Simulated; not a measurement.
# YbP (Fm-3m): a series of runs

The runs below take YbP through band structure, single point, equation of state, with LDA, PBEsol.

Everything below comes from runs of the program. Logs are shortened: lines on timing, memory, paths and dates and some standing lists are left out, and cuts for length are marked.

## (1) The structure

The structure is cubic, space group Fm-3m (No. 225). Conventional cell: a = 5.551 Å, b = 5.551 Å, c = 5.551 Å, α = 90.00°, β = 90.00°, γ = 90.00°. Yb (site symmetry m-3m) has 6 P at 2.78 Å as nearest neighbours. P (site symmetry m-3m) is surrounded by 6 Yb at 2.78 Å.

## (2) Band structure, LDA, collinear spin, ferromagnetic start

input.yaml reads:

```yaml
crystal:
  lattice:
    - [0.0, 2.77575, 2.77575]
    - [2.77575, 0.0, 2.77575]
    - [2.77575, 2.77575, 0.0]
  atoms:
    - { symbol: Yb, position: [0.5, 0.5, 0.5], spin: 1.0 }
    - { symbol: P, position: [0.0, 0.0, 0.0] }
hamiltonian:
  xc: lda
  pseudopotentials: { kind: paw }
magnetization:
  spin_polarized: true
kpoints:
  mp_grid: { grid: [8, 8, 8] }
  band_path:
    path:
      - [[0.0, 0.0, 0.0], [0.5, 0.0, 0.5], [0.5, 0.25, 0.75], [0.375, 0.375, 0.75], [0.0, 0.0, 0.0], [0.5, 0.5, 0.5], [0.625, 0.25, 0.625], [0.5, 0.25, 0.75], [0.5, 0.5, 0.5], [0.375, 0.375, 0.75]]
      - [[0.625, 0.25, 0.625], [0.5, 0.0, 0.5]]
    npoints: 14
scf:
  occupations: { method: fermi_dirac, width: 0.05 }
  n_extra_bands: 6
output:
  forces: true
  stress: true
  eigenvalues: true
  fatbands: true
```

Potentials or basis: built-in PAW.

On the command line:

```
$ dft run input.yaml --threads 2 --pin off --max-ram 5632MiB --backend cpu --events-out ev --progress --plain --runs-dir out
```

Log:

```text
Warning: where an SCF of this run starts from atoms to list the orders of its open shells, Yb (site 0, from 0) starts with 0.44 μB on its 4f shell and 0.44 μB on its 5d shell, in the place of the 1.00 μB that the deck gives it: its open shells can hold no more by Hund's first rule. To start from spheres of the given moment, type scf.initial_density.shell_occupations: []
Warning: RAYON_NUM_THREADS=2 ignored (pool sized by the plan → 2); use --threads N
Yb: projections on atomic orbitals take those of the free atom [Kr 4d10] 4f14 5s2 5p6 5d0 6s2, of charge +0.00 (hamiltonian.pseudopotentials.projection_atoms); the dataset's partial waves leave at most 1.5e-4 of an orbital's norm unspanned inside its sphere
scf.n_extra_bands = 6 over 15 filled bands (N_el = 29.0): the run solves 21 bands
Engine: dft, aarch64-unknown-linux-gnu
Pseudopotentials: kind: paw
Pseudopotential: Yb, paw, valence charge 24, recommended cutoff 420 eV (normal), Yb.paw
Pseudopotential: P, paw, valence charge 5, recommended cutoff 420 eV (normal), P.paw
Functional definition: SPW92
  exchange = slater_x
  correlation = pw_c
Crystal: 2 atoms, lattice volume = 42.773 Å³
Basis set: ecut = 420 eV, 869 PW (Γ)
Bands: 21, of which v1, the nominal top of the filled ones, is band 15 counted from 1 (14 counted from 0)
Symmetry: 48 space group operations
Space group: Fm-3m (ITA 225), of the structure as read, at distance tolerance 3.5e-5 Å
Magnetic group: BNS 225.116 (UNI 1618), of the structure as read, at distance tolerance 3.5e-5 Å
k-points: 29 of 512
Non-local potential: Yb, projectors of the file, l = 0: 3, l = 1: 2, l = 2: 2, l = 3: 3
Non-local potential: P, projectors of the file, l = 0: 2, l = 1: 2, l = 2: 2
PAW form: soft (Blöchl's): semilocal exchange-correlation on the pseudo side does not see the compensation charge
PAW frozen core: Yb, regenerated for the run's functional, and the local potential with it (the file was generated under x = pbe(κ = 0.804, μ = 0.2195149727645171), c = pbe(β = 0.06672455060314922))
PAW frozen core: P, regenerated for the run's functional, and the local potential with it (the file was generated under x = pbe(κ = 0.804, μ = 0.2195149727645171), c = pbe(β = 0.06672455060314922))
PAW one-centre angular grid: Yb, 590 points (default); XC on 64 Gauss nodes
PAW one-centre angular grid: P, 110 points (default); XC on 64 Gauss nodes
Initial density: superposition of atomic densities (chi_scale 0.1, normalization cell)
Starting moments: Σ|m| = 1 μB on 1 of 2 sites
Initial wavefunctions: pseudopotential atomic-orbital guess
Functional: x = slater, c = lda
SCF iter   1: F=—  HF=-14289.386438 eV  |F-HF|=—  |Δ(HF+E_count)|=         —  Δρ=4.29e-2 (↑4.29e-2 ↓1.59e-2)  dr2=1.37e0  dr2_m=1.70e-1  M=0.249 μB ∫|m|=0.249 μB  β_m=0.30  ethr=3.10e-3  ⟨swp⟩=5.7  Hψ=6212  notcnv=0  defer=4
Mixer restart at iter 1: flushing history
preconditioner: auto → Kerker (q_TF=auto, 2.557 Å⁻¹)  [metal: Δε(μ)=0.017 eV  Ē_g=12.083 eV  σ=0.050 eV  W_gap=0.08  n_scr=14 (ndim 8)  ℏωp=29.5 eV  f_vac=0.000  D(μ)=3.33/eV (n_scr^D=26)]
spin=Collinear: Kerker preconditioning applied to the charge; magnetization (m = ρ↑ − ρ↓) channel mixes plain (no charge-response kernel on spin).
SCF iter   2: F=—  HF=-14289.325618 eV  |F-HF|=—  |Δ(HF+E_count)|=   6.08e-2  Δρ=2.60e-2 (↑2.60e-2 ↓1.42e-2)  dr2=4.94e-1  dr2_m=1.03e-1  M=0.214 μB ∫|m|=0.214 μB  β_m=0.45  ethr=3.10e-3  ⟨swp⟩=2.9  Hψ=2525  notcnv=0  defer=71
SCF iter   3: F=—  HF=-14289.268012 eV  |F-HF|=—  |Δ(HF+E_count)|=   5.76e-2  Δρ=1.90e-2 (↑1.90e-2 ↓7.78e-3)  dr2=3.28e-1  dr2_m=1.94e-2  M=0.177 μB ∫|m|=0.177 μB  β_m=0.43  ethr=1.70e-3  ⟨swp⟩=2.7  Hψ=2440  notcnv=0  defer=76
SCF iter   4: F=—  HF=-14289.208977 eV  |F-HF|=—  |Δ(HF+E_count)|=   5.90e-2  Δρ=3.65e-3 (↑3.65e-3 ↓3.36e-3)  dr2=8.07e-3  dr2_m=2.70e-3  M=0.098 μB ∫|m|=0.098 μB  β_m=0.71  ethr=1.13e-3  ⟨swp⟩=3.2  Hψ=2497  notcnv=0  defer=75
SCF iter   5: F=—  HF=-14289.208392 eV  |F-HF|=—  |Δ(HF+E_count)|=   5.85e-4  Δρ=3.30e-3 (↑8.41e-4 ↓3.30e-3)  dr2=3.67e-3  dr2_m=8.35e-4  M=0.058 μB ∫|m|=0.058 μB  β_m=0.86  ethr=2.78e-5  ⟨swp⟩=2.4  Hψ=2895  notcnv=0  defer=74
SCF iter   6: F=—  HF=-14289.211231 eV  |F-HF|=—  |Δ(HF+E_count)|=   2.84e-3  Δρ=2.05e-3 (↑9.10e-4 ↓2.05e-3)  dr2=8.40e-4  dr2_m=8.14e-4  M=0.047 μB ∫|m|=0.047 μB  β_m=0.92  ethr=1.26e-5  ⟨swp⟩=2.2  Hψ=2026  notcnv=0  defer=74
SCF iter   7: F=—  HF=-14289.211865 eV  |F-HF|=—  |Δ(HF+E_count)|=   6.34e-4  Δρ=1.33e-3 (↑1.22e-3 ↓1.33e-3)  dr2=8.88e-5  dr2_m=6.28e-4  M=0.036 μB ∫|m|=0.036 μB  β_m=0.96  ethr=2.90e-6  ⟨swp⟩=2.0  Hψ=2048  notcnv=0  defer=74
SCF iter   8: F=—  HF=-14289.211805 eV  |F-HF|=—  |Δ(HF+E_count)|=   5.97e-5  Δρ=8.48e-4 (↑8.48e-4 ↓5.95e-4)  dr2=2.94e-5  dr2_m=2.00e-4  M=0.020 μB ∫|m|=0.020 μB  β_m=0.93  ethr=3.06e-7  ⟨swp⟩=3.0  Hψ=2533  notcnv=0  defer=74
SCF iter   9: F=—  HF=-14289.211715 eV  |F-HF|=—  |Δ(HF+E_count)|=   8.97e-5  Δρ=4.29e-4 (↑8.90e-5 ↓4.29e-4)  dr2=1.04e-4  dr2_m=1.30e-5  M=-0.004 μB ∫|m|=0.004 μB  β_m=0.99  ethr=1.01e-7  ⟨swp⟩=2.5  Hψ=2267  notcnv=0  defer=74
SCF iter  10: F=—  HF=-14289.211802 eV  |F-HF|=—  |Δ(HF+E_count)|=   8.63e-5  Δρ=8.45e-5 (↑8.45e-5 ↓4.27e-5)  dr2=7.05e-6  dr2_m=1.89e-7  M=0.002 μB ∫|m|=0.002 μB  β_m=0.99  ethr=1.01e-7  ⟨swp⟩=2.6  Hψ=2321  notcnv=0  defer=74
SCF iter  11: F=—  HF=-14289.211804 eV  |F-HF|=—  |Δ(HF+E_count)|=   2.75e-6  Δρ=2.06e-5 (↑9.91e-6 ↓2.06e-5)  dr2=9.58e-8  dr2_m=7.85e-8  M=0.000 μB ∫|m|=0.000 μB  β_m=1.00  ethr=2.43e-8  ⟨swp⟩=2.1  Hψ=2146  notcnv=0  defer=74
SCF iter  12: F=—  HF=-14289.211805 eV  |F-HF|=—  |Δ(HF+E_count)|=   2.80e-7  Δρ=9.67e-6 (↑9.67e-6 ↓2.56e-6)  dr2=5.83e-8  dr2_m=5.61e-9  M=-0.000 μB ∫|m|=0.000 μB  β_m=1.00  ethr=3.30e-10  ⟨swp⟩=2.5  Hψ=2176  notcnv=0  defer=74
SCF iter  13: F=-14289.211805 eV  HF=-14289.211805 eV  |F-HF|=4.04e-8  |Δ(HF+E_count)|=   1.11e-7  Δρ=3.63e-6 (↑3.63e-6 ↓3.25e-6)  dr2=1.96e-8  dr2_m=1.50e-11  M=0.000 μB ∫|m|=0.000 μB  ethr=2.01e-10  ⟨swp⟩=10.7  Hψ=7271  notcnv=0
SCF 1 converged in 13 iterations: F = -14289.211805 eV  dr2 = 1.96e-8
WARN: the starting moments were not kept: the SCF closed with an absolute magnetisation of 4.1e-5 μB, where they sum to 1 μB in size (1 site). That is at most 0.1 of that sum. Measured as dr2_m measures the in/out step, that magnetisation stands 3.3e-9 eV from none, at or under the dr2_threshold of 1.0e-7 eV: it is no larger than a step whose dr2_m would equal this threshold. The system may hold no moment; this SCF shows only that its start led to no more than that. To try another start: raise the starting moments (crystal.atoms[].spin, magnetization.per_species, magnetization.initial_magnetization, or on a non-collinear deck that types none of these the spinor_matrix: blocks that start its atoms; where the total moment is fixed, keep their sum and leave initial_magnetization as it is; typed ones take the place of any that the run laid by itself, positive ones on a crystal's lanthanoids without a Hubbard term where scf.initial_density.shell_occupations: [] is typed) or, if the notice of its spin-set hold's release reads "site moments contracting" or "site moments show no strong build", lengthen the hold (scf.mixing.spin_hold: { on: { confirm: 4 } }). Each may lead to a state that holds a moment. A second SCF, from the converged charge density, with the starting moments and any scf.initial_density.shell_occupations laid on it anew, would have followed, and was not run: the deck does not ask for one (magnetization.retry_lost_moments is false, the default). To let it run, set magnetization.retry_lost_moments: true and run the deck again, where that key's refused combinations let it; where memory then withholds it, that run's warning says so.
NSCF: frozen V_eff on 142 k-points
SCF converged after 13 iterations
Magnetization: 0.0000 μB (14.5000 up, 14.5000 down)
Absolute magnetization: 0.0000 μB (∫|ρ↑−ρ↓|, with the PAW one-centre terms)
Spin contamination: 0.0000 ħ² per cell (⟨S²⟩ above its minimum at these occupations)
Per-site moments (μB) at R_I (Å): [(3.8293781129244214e-5, 1.1449968750000001), (1.6426421150904586e-6, 1.1449968750000001)]
Free energy (F): -14289.211805 eV
Harris-Foulkes:  -14289.211805 eV  (|F-HF|=4.04e-8)
Internal energy: -14289.180209 eV  (E = F + TS)
E sigma→0 (E₀):  -14289.196007 eV
Entropy (-TS):   -0.031595 eV (-15.798 meV/atom)
Fermi energy:    11.092682 eV
--- Per-component energies (eV) ---
  E_band       = 49.072916
  E_kinetic    = 436.065437
  E_local      = -6210.314770  (includes V_loc(G=0)·N_el)
  E_nonlocal   = 571.790437
  E_hartree    = 2699.550539
  E_xc         = -228.480643
  E_vxc        = -270.855366  (∫ρ·V_xc dr)
  E_paw        = -7647.250975  (= ΣΔE_a)
  E_vpaw       = 123.271715  (= ΣTr[D̂ρ^β])
  E_aug_tail   = 0.000005  (compensation charges beyond the density's cutoff)
  E_ewald      = -3912.841356
  E_core_change = 2.301117  (= ΣΔE_core)
  E_smearing   = -0.031595  (= −TS)
  E_closure    = -0.000000  (closes the sum)
  Σ components = -14289.211805   (vs F -14289.211805, Δ=0.00e0)
--- Forces (eV/Å), atoms counted from 1 ---
  atom   1  Yb     0.00000000    -0.00000000     0.00000000
  atom   2  P     -0.00000000     0.00000000     0.00000000
  max |Σ_I F_I| component: 1.25e-28 eV/Å
--- Stress (GPa, compression-positive) ---
       -3.873739       0.000000       0.000000
        0.000000      -3.873739      -0.000000
       -0.000000      -0.000000      -3.873739
  P = ⅓ Tr σ = -3.8737 GPa (-38.737 kbar)
--- Band table (eV; the first three rows and the last of 58) ---
  k-point 0 ↑: bands = ["-39.7773", "-11.9020", "-11.9020", "-11.9020", "0.8276", "10.3223", "10.3223", "10.3223", "10.7203", "10.7727", "10.7727", "10.7727", "12.6178", "12.6178", "12.6178", "13.8510", "13.8510", "13.8510", "14.8028", "14.8028", "16.0925"]
  k-point 1 ↑: bands = ["-39.7761", "-11.9405", "-11.9057", "-11.9057", "1.0467", "10.0998", "10.2955", "10.2955", "10.7226", "10.7582", "10.7582", "10.7731", "11.5529", "11.9271", "11.9271", "14.2269", "14.2269", "14.2335", "15.7608", "15.7608", "17.0835"]
  k-point 2 ↑: bands = ["-39.7734", "-12.0313", "-11.9147", "-11.9147", "1.6385", "8.9787", "10.1789", "10.1789", "10.7161", "10.7286", "10.7286", "10.7742", "10.8686", "11.1248", "11.1248", "14.5841", "15.0751", "15.0751", "17.5963", "17.5963", "18.7567"]
  k-point 28 ↓: bands = ["-39.7671", "-12.0480", "-12.0480", "-11.9939", "2.5013", "9.1468", "9.3283", "9.3283", "10.6757", "10.6757", "10.7047", "10.7180", "10.7180", "10.8023", "10.8745", "15.4025", "15.4025", "15.9533", "18.3138", "18.3788", "21.8304"]
```

Wall time 9.1 s (2 threads of Arm Neoverse V1, shared host); peak memory 0.31 GiB.

What came out:

```yaml
Free_energy: -14289.2118 eV
Pressure: -3.9 GPa
Band_gap_on_the_k_mesh: none (metal or under the smearing width)
Net_moment: 0.00 μB per cell
Absolute_moment: 0.00 μB per cell
```

Levels at the corners of the path, in eV from the Fermi level:
Spin up:
| point | band 11 | band 12 | band 13 | band 14 | band 15 | band 16 | band 17 | band 18 | band 19 | band 20 |
| --- | --- | --- | --- | --- | --- | --- | --- | --- | --- | --- |
| Γ | -0.32 | -0.32 | 1.53 | 1.53 | 1.53 | 2.76 | 2.76 | 2.76 | 3.71 | 3.71 |
| X | -0.38 | -0.38 | -0.29 | 0.47 | 0.47 | 0.49 | 4.44 | 5.08 | 7.26 | 7.26 |
| W | -0.39 | -0.37 | -0.37 | -0.29 | -0.22 | 4.31 | 4.31 | 4.86 | 7.22 | 7.29 |
| K | -0.39 | -0.38 | -0.35 | -0.29 | -0.05 | 2.51 | 5.78 | 6.43 | 6.62 | 6.88 |
| Γ | -0.32 | -0.32 | 1.53 | 1.53 | 1.53 | 2.76 | 2.76 | 2.76 | 3.71 | 3.71 |
| L | -0.42 | -0.38 | -0.38 | -0.32 | -0.30 | 4.97 | 6.10 | 6.15 | 6.15 | 8.30 |
| U | -0.39 | -0.38 | -0.35 | -0.29 | -0.05 | 2.51 | 5.78 | 6.43 | 6.62 | 6.88 |
| W | -0.39 | -0.37 | -0.37 | -0.29 | -0.22 | 4.31 | 4.31 | 4.86 | 7.22 | 7.29 |
| L | -0.42 | -0.38 | -0.38 | -0.32 | -0.30 | 4.97 | 6.10 | 6.15 | 6.15 | 8.30 |
| K | -0.39 | -0.38 | -0.35 | -0.29 | -0.05 | 2.51 | 5.78 | 6.43 | 6.62 | 6.88 |
| U | -0.39 | -0.38 | -0.35 | -0.29 | -0.05 | 2.51 | 5.78 | 6.43 | 6.62 | 6.88 |
| X | -0.38 | -0.38 | -0.29 | 0.47 | 0.47 | 0.49 | 4.44 | 5.08 | 7.26 | 7.26 |
Spin down:
| point | band 12 | band 13 | band 14 | band 15 | band 16 | band 17 | band 18 | band 19 |
| --- | --- | --- | --- | --- | --- | --- | --- | --- |
| Γ | -0.32 | 1.53 | 1.53 | 1.53 | 2.76 | 2.76 | 2.76 | 3.71 |
| X | -0.38 | -0.29 | 0.47 | 0.47 | 0.49 | 4.44 | 5.08 | 7.26 |
| W | -0.37 | -0.37 | -0.29 | -0.22 | 4.31 | 4.31 | 4.86 | 7.22 |
| K | -0.38 | -0.35 | -0.29 | -0.05 | 2.51 | 5.78 | 6.43 | 6.62 |
| Γ | -0.32 | 1.53 | 1.53 | 1.53 | 2.76 | 2.76 | 2.76 | 3.71 |
| L | -0.38 | -0.38 | -0.32 | -0.30 | 4.97 | 6.10 | 6.15 | 6.15 |
| U | -0.38 | -0.35 | -0.29 | -0.05 | 2.51 | 5.78 | 6.43 | 6.62 |
| W | -0.37 | -0.37 | -0.29 | -0.22 | 4.31 | 4.31 | 4.86 | 7.22 |
| L | -0.38 | -0.38 | -0.32 | -0.30 | 4.97 | 6.10 | 6.15 | 6.15 |
| K | -0.38 | -0.35 | -0.29 | -0.05 | 2.51 | 5.78 | 6.43 | 6.62 |
| U | -0.38 | -0.35 | -0.29 | -0.05 | 2.51 | 5.78 | 6.43 | 6.62 |
| X | -0.38 | -0.29 | 0.47 | 0.47 | 0.49 | 4.44 | 5.08 | 7.26 |

Caveat: spin-orbit coupling is left out, which moves the levels of the heavy elements; without U or exact exchange the f levels are misplaced, which can close gaps and shift moments and volumes; the PAW data sets come from PBE, with cores solved anew for the run's functional, which leaves a small shift of forces and pressure; the starting moments weren't kept. The state reached can hang on the start; a lower one may exist.

## (3) Single point, LDA, collinear spin, ferromagnetic start, 20.10 Å³/atom (volume scaled by 0.94)

input.yaml reads:

```yaml
crystal:
  lattice:
    - [0.0, 2.7190861413, 2.7190861413]
    - [2.7190861413, 0.0, 2.7190861413]
    - [2.7190861413, 2.7190861413, 0.0]
  atoms:
    - { symbol: Yb, position: [0.5, 0.5, 0.5], spin: 1.0 }
    - { symbol: P, position: [0.0, 0.0, 0.0] }
hamiltonian:
  xc: lda
  pseudopotentials: { kind: paw }
magnetization:
  spin_polarized: true
kpoints:
  mp_grid: { grid: [8, 8, 8] }
scf:
  occupations: { method: fermi_dirac, width: 0.05 }
output:
  forces: true
  stress: true
  eigenvalues: true
  write_density: true
  write_potential: true
  elf: true
  volumetric_format: npy
```

Potentials or basis: built-in PAW.

On the command line:

```
$ dft run input.yaml --threads 2 --pin off --max-ram 5632MiB --backend cpu --events-out ev --progress --plain --runs-dir out
```

Wall time 4.1 s (2 threads of Arm Neoverse V1, shared host); peak memory 0.29 GiB.

Results (log left out):

- Free energy: -14289.2399 eV
- Pressure: 0.6 GPa
- Band gap on the k mesh: none (metal or under the smearing width)
- Net moment: 0.00 μB per cell
- Absolute moment: 0.00 μB per cell

Caveat: spin-orbit coupling is left out, which moves the levels of the heavy elements; without U or exact exchange the f levels are misplaced, which can close gaps and shift moments and volumes; the PAW data sets come from PBE, with cores solved anew for the run's functional, which leaves a small shift of forces and pressure; the starting moments weren't kept.

## (4) Single point, LDA, collinear spin, ferromagnetic start, 20.53 Å³/atom (volume scaled by 0.96)

input.yaml reads:

```yaml
crystal:
  lattice:
    - [0.0, 2.7382352661, 2.7382352661]
    - [2.7382352661, 0.0, 2.7382352661]
    - [2.7382352661, 2.7382352661, 0.0]
  atoms:
    - { symbol: Yb, position: [0.5, 0.5, 0.5], spin: 1.0 }
    - { symbol: P, position: [0.0, 0.0, 0.0] }
hamiltonian:
  xc: lda
  pseudopotentials: { kind: paw }
magnetization:
  spin_polarized: true
kpoints:
  mp_grid: { grid: [8, 8, 8] }
scf:
  occupations: { method: fermi_dirac, width: 0.05 }
output:
  forces: true
  stress: true
  eigenvalues: true
```

On the command line:

```
$ dft run input.yaml --threads 2 --pin off --max-ram 5632MiB --backend cpu --events-out ev --progress --plain --runs-dir out
```

It took 3.9 s on 2 threads of Arm Neoverse V1, shared host; peak memory 0.29 GiB.

It converged, with:

```yaml
Free_energy: -14289.2386 eV
Pressure: -1.0 GPa
Band_gap_on_the_k_mesh: none (metal or under the smearing width)
Net_moment: 0.00 μB per cell
Absolute_moment: 0.00 μB per cell
```

Caveat: spin-orbit coupling is left out, which moves the levels of the heavy elements; without U or exact exchange the f levels are misplaced, which can close gaps and shift moments and volumes; the PAW data sets come from PBE, with cores solved anew for the run's functional, which leaves a small shift of forces and pressure; the starting moments weren't kept.

## (5) Single point, LDA, collinear spin, ferromagnetic start, 20.96 Å³/atom (volume scaled by 0.98)

Edit input.yaml of step 4 so:

```diff
@@ -2,5 +2,5 @@
   lattice:
-    - [0.0, 2.7382352661, 2.7382352661]
-    - [2.7382352661, 0.0, 2.7382352661]
-    - [2.7382352661, 2.7382352661, 0.0]
+    - [0.0, 2.757120244, 2.757120244]
+    - [2.757120244, 0.0, 2.757120244]
+    - [2.757120244, 2.757120244, 0.0]
   atoms:
```

On the command line:

```
$ dft run input.yaml --threads 2 --pin off --max-ram 5632MiB --backend cpu --events-out ev --progress --plain --runs-dir out
```

Run time: 3.6 s. Hardware: 2 threads of Arm Neoverse V1, shared host; peak memory 0.31 GiB.

It converged, with:

```yaml
Free_energy: -14289.2290 eV
Pressure: -2.5 GPa
Band_gap_on_the_k_mesh: none (metal or under the smearing width)
Net_moment: 0.00 μB per cell
Absolute_moment: 0.00 μB per cell
```

Caveat: spin-orbit coupling is left out, which moves the levels of the heavy elements; without U or exact exchange the f levels are misplaced, which can close gaps and shift moments and volumes; the PAW data sets come from PBE, with cores solved anew for the run's functional, which leaves a small shift of forces and pressure; the starting moments weren't kept.

## (6) Single point, LDA, collinear spin, ferromagnetic start, 21.39 Å³/atom

Edit input.yaml of step 5 so:

```diff
@@ -2,5 +2,5 @@
   lattice:
-    - [0.0, 2.757120244, 2.757120244]
-    - [2.757120244, 0.0, 2.757120244]
-    - [2.757120244, 2.757120244, 0.0]
+    - [0.0, 2.77575, 2.77575]
+    - [2.77575, 0.0, 2.77575]
+    - [2.77575, 2.77575, 0.0]
   atoms:
```

Potentials or basis: built-in PAW.

On the command line:

```
$ dft run input.yaml --threads 2 --pin off --max-ram 5632MiB --backend cpu --events-out ev --progress --plain --runs-dir out
```

Wall time 3.8 s (2 threads of Arm Neoverse V1, shared host); peak memory 0.32 GiB.

The run converged. Its results:

- Free energy: -14289.2118 eV
- Pressure: -3.9 GPa
- Band gap on the k mesh: none (metal or under the smearing width)
- Net moment: 0.00 μB per cell
- Absolute moment: 0.00 μB per cell

Caveat: spin-orbit coupling is left out, which moves the levels of the heavy elements; without U or exact exchange the f levels are misplaced, which can close gaps and shift moments and volumes; the PAW data sets come from PBE, with cores solved anew for the run's functional, which leaves a small shift of forces and pressure; the starting moments weren't kept.

[end of part 1 of 2]
